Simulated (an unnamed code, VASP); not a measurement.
**MnSb: VASP and the unnamed code over several settings**

```
Sb Mn
1.0
     4.15000    0.00000    0.00000
    -2.07500    3.59401    0.00000
     0.00000    0.00000    5.78000
Sb Mn
2 2
Direct
  0.66667 0.33333 0.75000
  0.33333 0.66667 0.25000
  0.00000 0.00000 0.50000
  0.00000 0.00000 0.00000
```

Single points on this cell with VASP 6.6.1 and the unnamed code. Each row is one pair of runs. Alike in all rows: k mesh: 7 × 7 × 5.

| level | spin | smearing | VASP's potentials, cutoff | unnamed code's potentials, cutoff | gap on the k mesh at the Fermi level (eV), VASP | gap on the k mesh at the Fermi level (eV), the unnamed code | pressure (GPa), VASP | pressure (GPa), the unnamed code | largest component of the traceless stress (GPa), VASP | largest component of the traceless stress (GPa), the unnamed code |
| --- | --- | --- | --- | --- | --- | --- | --- | --- | --- | --- |
| PBE | collinear, ferromagnetic start | fermi-dirac, width 0.05 eV | VASP PAW PBE potentials, release 64 (Sb, Mn_pv), 520 eV | unnamed-code PAW, 420 eV | none | none | -3.2 | -3.2 | 0.70 | 0.70 |
| PBE | collinear, ferromagnetic start | fermi-dirac, width 0.05 eV | VASP PAW PBE potentials, release 64 (Sb, Mn_pv), 520 eV | PseudoDojo standard (PBE files), 1306 eV | none | none | -3.2 | -2.3 | 0.70 | 0.56 |
| PBE | collinear, ferromagnetic start | fermi-dirac, width 0.05 eV | VASP PAW PBE potentials, release 64 (Sb, Mn_pv), 520 eV | JTH PAW, 1950 eV | none | none | -3.2 | -3.1 | 0.70 | 0.67 |
| PBE | collinear, ferromagnetic start | gaussian, width 0.1 eV | VASP PAW PBE potentials, release 64 (Sb_d_GW, Mn_GW), 550 eV | unnamed-code PAW, 420 eV | none | none | -3.4 | -3.2 | 0.67 | 0.71 |
| PBE | collinear, ferromagnetic start | gaussian, width 0.02 eV | VASP PAW PBE potentials, release 64 (Sb, Mn_pv), 520 eV | unnamed-code PAW, 420 eV | none | none | -3.4 | -3.4 | 0.81 | 0.80 |
| LDA+U (Mn d U = 3 eV, J = 0.5 eV) | collinear, ferrimagnetic start | tetrahedron | VASP PAW LDA potentials, release 64 (Sb, Mn), 500 eV | unnamed-code PAW, 420 eV | ? | none | ? | -2.7 | ? | 0.08 |

Fill in what VASP gave in row 6.

gap on the k mesh at the Fermi level (eV): none; pressure (GPa): -3.6; largest component of the traceless stress (GPa): 0.03.

A gap of «none» marks a metal or a gap that the smearing closes.

Caveats: only a ferromagnetic start was run, and an antiferromagnetic order may lie lower in energy (some rows); the U is typed as a test and isn't derived for this compound (some rows); tetrahedron occupations give inexact forces and stress in metals (VASP); the magnetic or orbital state may not be the lowest (unnamed code); the PAW data sets come from PBE, with cores solved anew for the run's functional, which leaves a small shift of forces and pressure (unnamed code); with tetrahedron occupations forces and stress needn't match the slope of the energy (unnamed code).

The runs don't all hold the same shells in valence.

Wall times: LDA+U single point in the unnamed code, 10 s on 2 threads; PBE single point in the unnamed code (5 runs), 6.3 to 37 s each on 1 to 2 threads. They ran on various AMD EPYC, Arm Neoverse and Intel Xeon processors. The times give a sense of scale, and aren't a controlled comparison. The hosts were shared with other jobs. The unnamed code was a development build.
